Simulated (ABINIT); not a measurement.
# TaS2 (P-3m1) in ABINIT: reference runs, part 2 of 2

ABINIT 10.8.3 (patched build).

## Step 3: Single point, PBE

Input file run.py:

```python
import json, os
import numpy as np
from ase.units import GPa
from ase.calculators.abinit import Abinit, AbinitProfile
from ase.io import read

atoms = read('TaS2.cif')

profile = AbinitProfile(command='abinit', pp_paths=[os.path.abspath('pseudos')])
params = dict(
    pps='pawxml', xc='PBE',
    ecut=544.2277,
    pawecutdg=1088.4554,
    kptopt=1,
    ngkpt=[9, 9, 5],
    nshiftk=1,
    shiftk=[0.0, 0.0, 0.0],
    ixc=11,
    nband=17,
    occopt=3,
    tsmear=0.05,
    nstep=100,
    tolvrs=1e-09,
    prtwf=0,
    prtden=0,
)

atoms.calc = Abinit(profile=profile, directory='run', **params)
energy = atoms.get_potential_energy()
forces = atoms.get_forces()
stress = atoms.get_stress()
print(f'energy {energy:.6f} eV')
print('forces (eV/A)')
print(np.round(forces, 5))
print('stress (GPa, Voigt, tension positive)', np.round(stress / GPa, 4))
json.dump(dict(energy=energy, forces=forces.tolist(), stress=stress.tolist(), cell=atoms.cell.tolist(), frac=atoms.get_scaled_positions(wrap=False).tolist()), open('results.json', 'w'))
```

Input file TaS2.cif:

```cif
data_TaS2
_cell_length_a 3.35000000
_cell_length_b 3.35000000
_cell_length_c 5.86000000
_cell_angle_alpha 90.00000000
_cell_angle_beta 90.00000000
_cell_angle_gamma 120.00000000
_space_group_name_H-M_alt 'P1'
_space_group_name_Hall 'P 1'
_space_group_IT_number 1
loop_
_space_group_symop_operation_xyz
'x,y,z'
loop_
_atom_site_label
_atom_site_type_symbol
_atom_site_symmetry_multiplicity
_atom_site_Wyckoff_symbol
_atom_site_fract_x
_atom_site_fract_y
_atom_site_fract_z
_atom_site_occupancy
Ta1 Ta 1 a 0.0000000000 0.0000000000 0.0000000000 1
S1 S 1 a 0.6666666667 0.3333333333 0.7500000000 1
S2 S 1 a 0.3333333333 0.6666666667 0.2500000000 1
```

Potentials or basis: JTH PAW PBE v2.0.

On the command line:

```bash
> python run.py
```

The log of the run:

```text
energy -2169.504034 eV
forces (eV/A)
[[-0.       0.      -0.     ]
 [ 0.       0.      -1.22728]
 [-0.      -0.       1.22728]]
stress (GPa, Voigt, tension positive) [ -7.4347  -7.4347 -12.1364   0.       0.       0.    ]
```

abinit.in:

```text
ecut 544.2277 eV
ixc 11
kptopt 1
natom 3
nband 17
ngkpt
9 9 5
nshiftk 1
nsppol 1
nstep 100
occopt 3
pawecutdg 1088.4554 eV
prtden 0
prtwf 0
shiftk
0.0 0.0 0.0
tolvrs 1e-09
tsmear 0.05 eV
#Definition of the unit cell
acell
1.00000000000000 1.00000000000000 1.00000000000000 Angstrom
rprim
3.35000000000000 0.00000000000000 0.00000000000000
-1.67500000000000 2.90118510267787 0.00000000000000
0.00000000000000 0.00000000000000 5.86000000000000
chkprim 0 # Allow non-primitive cells
#Definition of the atom types
ntypat 2
znucl 16 73
#Enumerate different atomic species
typat
 2 1 1
pseudos "./pseudos/S.GGA_PBE-JTH.xml,
./pseudos/Ta.GGA_PBE-JTH.xml"
#Definition of the atoms
xcart
0.00000000000000 0.00000000000000 0.00000000000000
3.16529126109338 1.82748176129034 8.30534632305330
-0.00000000031653 3.65496352312892 2.76844877435110
chkexit 1 # abinit.exit file in the running directory terminates after the current SCF
```

abinit.abo:

```text
.Version 10.8.3 of ABINIT
 Symmetries : space group P-3 m 1 (#164); Bravais hP (primitive hexag.)
================================================================================
 Values of the parameters that define the memory need of the present run
     intxc =       0    ionmov =       0      iscf =      17    lmnmax =      18
     lnmax =       6     mgfft =      48  mpssoang =       3    mqgrid =    3153
     natom =       3  nloc_mem =       2    nspden =       1   nspinor =       1
    nsppol =       1      nsym =      12    n1xccc =       1    ntypat =       2
    occopt =       3   xclevel =       2
       mpw =        1655          nfft =       34992          nkpt =          50
 PAW method is used; the additional fine FFT grid is defined by:
   mgfftf=        64    nfftf =    102400
[... 269 lines left out ...]
           etotal     -7.9727790930E+01
            fcart     -7.0889875034E-30  1.2278486530E-29 -0.0000000000E+00
                       3.5444937517E-29  1.2278486530E-29 -2.3866715176E-02
                      -2.8355950013E-29 -2.4556973060E-29  2.3866715176E-02
            rprim      3.3500000000E+00  0.0000000000E+00  0.0000000000E+00
                      -1.6750000000E+00  2.9011851027E+00  0.0000000000E+00
                       0.0000000000E+00  0.0000000000E+00  5.8600000000E+00
           strten     -2.5270057734E-04 -2.5270057734E-04 -4.1250695099E-04
                       0.0000000000E+00  0.0000000000E+00  0.0000000000E+00
           xangst      0.0000000000E+00  0.0000000000E+00  0.0000000000E+00
                       1.6750000000E+00  9.6706170089E-01  4.3949999999E+00
                      -4.5365726771E-16  1.9341234018E+00  1.4650000001E+00
             xred      0.0000000000E+00  0.0000000000E+00  0.0000000000E+00
                       6.6666666667E-01  3.3333333333E-01  7.4999999999E-01
                       3.3333333333E-01  6.6666666667E-01  2.5000000001E-01
 Calculation completed.
```

Results:

| Quantity | Value |
| --- | --- |
| Free energy | -2169.5037 eV |
| Pressure | 9.0 GPa |
| Largest force | 1.227 eV/Å |
| Band gap on the k mesh | none (metal or under the smearing width) |
| Valence electrons inside the program's atomic spheres | Ta 10.63; S 3.64 |

Forces on the atoms (eV/Å):
```
Ta   0.000  0.000  0.000
S    0.000  0.000 -1.227
S    0.000  0.000  1.227
```

Stress tensor (GPa, compression positive):
```
 7.43  0.00  0.00
 0.00  7.43  0.00
 0.00  0.00 12.14
```

Levels at points of the mesh, in eV from the Fermi level:
```csv
k point,band 10,band 11,band 12,band 13,band 14,band 15
"(0.00, 0.00, 0.00)",-1.35,-0.80,-0.80,0.03,0.03,0.28
```

Caveat: this functional lacks dispersion, which binds the layers, so the pressure and a relaxed spacing across them are unreliable; forces of over 1 eV/Å show positions far from the minimum, so gaps and moduli don't describe the material at rest. The run has no spin-orbit coupling, so splittings on Ta are missing.

## Step 4: Single point, PBE (atoms moved at random, drawn with an rms of 0.05 Å)

Input file run.abi:

```
pp_dirpath "./"
pseudos "Ta.GGA_PBE-JTH.xml, S.GGA_PBE-JTH.xml"

acell 3*1.0
rprim
     6.3305825175     0.0000000000     0.0000000000
    -3.1652912587     5.4824452809     0.0000000000
     0.0000000000     0.0000000000    11.0737950903
ntypat 2
znucl 73 16
natom 3
typat 1 2 2
xred
     0.0041220000     0.0003100000     0.0021190000
     0.6660240000     0.3321890000     0.7485360000
     0.3246580000     0.6644960000     0.2458150000
chkprim 0
chksymtnons 0
tolsym 1.0e-6

ecut 20.0
pawecutdg 40.0

kptopt 1
ngkpt 9 9 5
nshiftk 1
shiftk 0.0 0.0 0.0

ixc 11

nband 17
occopt 3
tsmear 0.05 eV

nstep 100
tolvrs 1.0e-9

iomode 3
prtwf 0
prteig 0
prtebands 0
enunit 2
prtden 1
prtvha 1
prtvclmb 1
prtpot 1
```

Potentials or basis: JTH PAW PBE v2.0.

On the command line:

```bash
> abinit run.abi > log 2>&1
```

run.abo:

```text
.Version 10.8.3 of ABINIT
 Symmetries : space group P1 (#  1); Bravais aP (primitive triclinic)
================================================================================
 Values of the parameters that define the memory need of the present run
     intxc =       0    ionmov =       0      iscf =      17    lmnmax =      18
     lnmax =       6     mgfft =      48  mpssoang =       3    mqgrid =    3153
     natom =       3  nloc_mem =       2    nspden =       1   nspinor =       1
    nsppol =       1      nsym =       1    n1xccc =       1    ntypat =       2
    occopt =       3   xclevel =       2
       mpw =        1655          nfft =       34992          nkpt =         203
 PAW method is used; the additional fine FFT grid is defined by:
   mgfftf=        64    nfftf =    102400
================================================================================
================================================================================

[... 281 lines left out ...]
================================================================================

 -outvars: echo values of variables after computation  --------
            acell      1.0000000000E+00  1.0000000000E+00  1.0000000000E+00 Bohr
           etotal     -7.9726412592E+01
            fcart     -6.0157951037E-03 -1.0757517050E-03 -1.4763704415E-02
                       2.9950660421E-04  3.7400512893E-04 -1.9536918717E-02
                       5.7162884995E-03  7.0174657610E-04  3.4300623132E-02
            rprim      6.3305825175E+00  0.0000000000E+00  0.0000000000E+00
                      -3.1652912587E+00  5.4824452809E+00  0.0000000000E+00
                       0.0000000000E+00  0.0000000000E+00  1.1073795090E+01
           strten     -2.7600304097E-04 -2.8169261484E-04 -4.4995314269E-04
                      -2.6742637532E-06 -3.6293427436E-05  2.2438249949E-05
           xangst      1.3289449991E-02  8.9936738122E-04  1.2417339992E-02
                       1.6747638239E+00  9.6374177742E-01  4.3864209570E+00
                      -2.5426499965E-02  1.9278258947E+00  1.4404758990E+00
             xred      4.1220000000E-03  3.1000000000E-04  2.1190000000E-03
                       6.6602400000E-01  3.3218900000E-01  7.4853600000E-01
                       3.2465800000E-01  6.6449600000E-01  2.4581500000E-01
 Calculation completed.
```

Results:

```
Free energy                                           : -2169.4662 eV
Pressure                                              : 9.9 GPa
Largest force                                         : 1.788 eV/Å
Band gap on the k mesh                                : none (metal or under the smearing width)
Valence electrons inside the program's atomic spheres : Ta 10.64; S 3.64, 3.67
```

Forces in eV/Å, atoms in the order of the input:
```
Ta  -0.309 -0.055 -0.759
S    0.015  0.019 -1.005
S    0.294  0.036  1.764
```

Stress tensor (GPa, compression positive):
```
 8.12 -0.66  1.07
-0.66  8.29  0.08
 1.07  0.08 13.24
```
